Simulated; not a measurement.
Input and command of a calculation (plane waves; scalar-relativistic PAW potentials unless the input names others):

```yaml
crystal:
  lattice:
    - [4.0862844527, 0.0, 0.0]
    - [0.0, 4.0862844527, 0.0]
    - [0.0, 0.0, 4.0249901859]
  atoms:
    - { symbol: Ti, position: [0.5, 0.0, 0.5] }
    - { symbol: Ti, position: [0.5, 0.5, 0.0] }
    - { symbol: Ti, position: [0.0, 0.5, 0.5] }
    - { symbol: Al, position: [0.0, 0.0, 0.0] }
    - { symbol: "N", position: [0.5, 0.5, 0.5] }
basis:
  ecutwfc: "22.0 Ry"
kpoints:
  mp_grid: { grid: [10, 10, 10] }
hamiltonian:
  xc: pbesol
scf:
  occupations: { method: gaussian, width: 0.1 }
output:
  forces: true
  eigenvalues: true
  stress: true
```

```bash
dft run input.yaml --threads 1 --pin off --max-ram 2560MiB --backend cpu --events-out ev --progress --plain --runs-dir out
```

Abridged log:
```
Warning: basis.ecutwfc = 299.32524870 eV is below the records' recommended 420 eV, and the density's cutoff is lower with it unless basis.ecutrho_ratio is high enough to keep the records' density cutoff: compare with a run at a higher cutoff
Basis set: ecut = 299.32524870 eV, 775 PW (Γ), exchange–correlation on 48×48×48 points (8 copies of the dense FFT grid, shifted against one another)
Bands: 27, of which v1, the nominal top of the filled ones, is band 22 counted from 1 (21 counted from 0)
Symmetry: 16 space group operations
k-points: 126 of 1000
SCF iter   1: F=—  HF=-8329.164681 eV  |F-HF|=—  |Δ(HF+E_count)|=         —  Δρ=1.47e-2  dr2=8.43e-2  ethr=1.77e-3  ⟨swp⟩=4.6  Hψ=14343  notcnv=0
SCF iter   2: F=—  HF=-8329.133476 eV  |F-HF|=—  |Δ(HF+E_count)|=   3.12e-2  Δρ=5.07e-3  dr2=9.46e-3  ethr=1.92e-4  ⟨swp⟩=2.0  Hψ=6283  notcnv=0  defer=17
SCF iter   3: F=—  HF=-8329.130588 eV  |F-HF|=—  |Δ(HF+E_count)|=   2.89e-3  Δρ=1.27e-3  dr2=1.75e-3  ethr=2.15e-5  ⟨swp⟩=3.0  Hψ=6554  notcnv=0  defer=17
SCF iter   4: F=—  HF=-8329.130177 eV  |F-HF|=—  |Δ(HF+E_count)|=   4.11e-4  Δρ=2.76e-4  dr2=6.40e-5  ethr=3.98e-6  ⟨swp⟩=2.0  Hψ=4386  notcnv=0  defer=17
SCF iter   5: F=—  HF=-8329.130036 eV  |F-HF|=—  |Δ(HF+E_count)|=   1.41e-4  Δρ=1.17e-4  dr2=1.13e-5  ethr=1.45e-7  ⟨swp⟩=2.0  Hψ=5799  notcnv=0  defer=17
SCF iter   6: F=—  HF=-8329.130033 eV  |F-HF|=—  |Δ(HF+E_count)|=   3.72e-6  Δρ=2.26e-5  dr2=4.85e-7  ethr=2.57e-8  ⟨swp⟩=2.0  Hψ=4656  notcnv=0  defer=17
SCF iter   7: F=-8329.130033 eV  HF=-8329.130033 eV  |F-HF|=1.34e-8  |Δ(HF+E_count)|=   8.80e-8  Δρ=6.05e-6  dr2=1.80e-8  ethr=2.27e-10  ⟨swp⟩=5.4  Hψ=12414  notcnv=0
SCF 1 converged in 7 iterations: F = -8329.130033 eV  dr2 = 1.80e-8
SCF converged after 7 iterations
Free energy (F): -8329.130033 eV
Harris-Foulkes:  -8329.130033 eV  (|F-HF|=1.34e-8)
Internal energy: -8329.110468 eV  (E = F + TS)
E sigma→0 (E₀):  -8329.120250 eV
Entropy (-TS):   -0.019564 eV (-3.913 meV/atom)
Fermi energy:    13.658484 eV
--- Forces (eV/Å), atoms counted from 1 ---
  atom   1  Ti     0.00000000     0.00000000     0.00000000
  atom   2  Ti     0.00000000     0.00000000     0.00000000
  atom   3  Ti     0.00000000     0.00000000     0.00000000
  atom   4  Al     0.00000000     0.00000000     0.00000000
  atom   5  N      0.00000000     0.00000000     0.00000000
--- Stress (GPa, compression-positive) ---
        2.102503       0.000000       0.000000
        0.000000       2.102503       0.000000
        0.000000       0.000000       3.157926
  P = ⅓ Tr σ = 2.4543 GPa (24.543 kbar)
```

Apart from outputs and empty bands, the input differs from a reference run on usual settings in basis.ecutwfc: 420 → "22.0 Ry". The reference, at the same geometry (not necessarily relaxed), gave pressure 2.70 GPa, largest force 0.000 eV/Å, no gap on the mesh. This run converged in 7 SCF iterations (reference: 7) with an energy at zero smearing 159 meV/atom above the reference's, pressure 2.45 GPa, largest force 0.000 eV/Å, no gap on the mesh. Its cutoff is looser than usual, and the result moved.

It took 8.3 s on 1 thread of Arm Neoverse V1, with other jobs on the host, peak memory 0.38 GiB.